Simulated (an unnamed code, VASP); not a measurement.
**Two plane-wave programs on HCl**

Contents of INCAR:

```
  PREC = Accurate
  ENCUT = 520
  EDIFF = 1E-7
  ISMEAR = -1
  SIGMA = 0.05
  LREAL = F
  LASPH = T
  NELM = 100
  ALGO = Normal
  ISIF = 2
  LWAVE = F
  LCHARG = T
  GGA = PE
  LELF = T
  LVHAR = T
  NBANDS = 11
```

The input KPOINTS:

```
Automatic mesh
0
Gamma
  9 9 9
```

The input POSCAR:

```
HCl
1.0
    0.0000000000      2.6750000000      2.8550000000
    2.5150000000      0.0000000000      2.8550000000
    2.5150000000      2.6750000000      0.0000000000
Cl H
1 1
Direct
    0.4937120000      0.4918610000      0.5081120000
    0.0035770000      0.0125340000     -0.0011740000
```

File input.yaml:

```yaml
crystal:
  lattice:
    - [0.0, 2.675, 2.855]
    - [2.515, 0.0, 2.855]
    - [2.515, 2.675, 0.0]
  atoms:
    - { symbol: Cl, position: [0.493712, 0.491861, 0.508112] }
    - { symbol: H, position: [0.003577, 0.012534, -0.001174] }
hamiltonian:
  xc: pbe
  pseudopotentials: { kind: paw }
kpoints:
  mp_grid: { grid: [9, 9, 9] }
scf:
  occupations: { method: fermi_dirac, width: 0.05 }
output:
  forces: true
  stress: true
  eigenvalues: true
  write_density: true
  write_potential: true
  elf: true
  volumetric_format: npy
```

Change from the starting cell: atoms moved at random, drawn with an rms of 0.05 Å.

Alike in both runs: task single point; functional PBE; k mesh 9 × 9 × 9; occupations fermi-dirac, width 0.05 eV; no spin polarisation.

```csv
,VASP,unnamed code
version,VASP 6.6.1,unnamed code
potentials or method,"VASP PAW PBE potentials, release 64 (Cl, H)",unnamed-code PAW
plane-wave cutoff (eV),520,420
valence electrons in the cell,8,8
```

|  | VASP | unnamed code | unnamed code less VASP |
| --- | --- | --- | --- |
| gap on the k mesh at the Fermi level (eV) | none | none | - |
| pressure (GPa) | -9.3 | -9.2 | +0.07 |
| largest component of the traceless stress (GPa) | 5.21 | 5.19 | -0.018 |
| rms of the force components (eV/Å) | 0.139 | 0.139 | -0.0001 |

Atom by atom the forces differ by 0.000 eV/Å (rms over components). A gap of «none» marks a metal or a gap that the smearing closes. The functional is the same, so the differences come from potentials, cutoffs and numerics.

Cost of the runs:

- unnamed code: 10 s of wall time on 2 threads of an Arm Neoverse V1, started by `dft run input.yaml --threads 2 --pin off --max-ram 5120MiB --backend cpu --events-out ev --progress --plain --runs-dir out`.

Each time is that of a single run on a host shared with other jobs, which can slow it. A run may also have computed things that aren't shown. The unnamed code was a development build. These times show the scale of the cost.
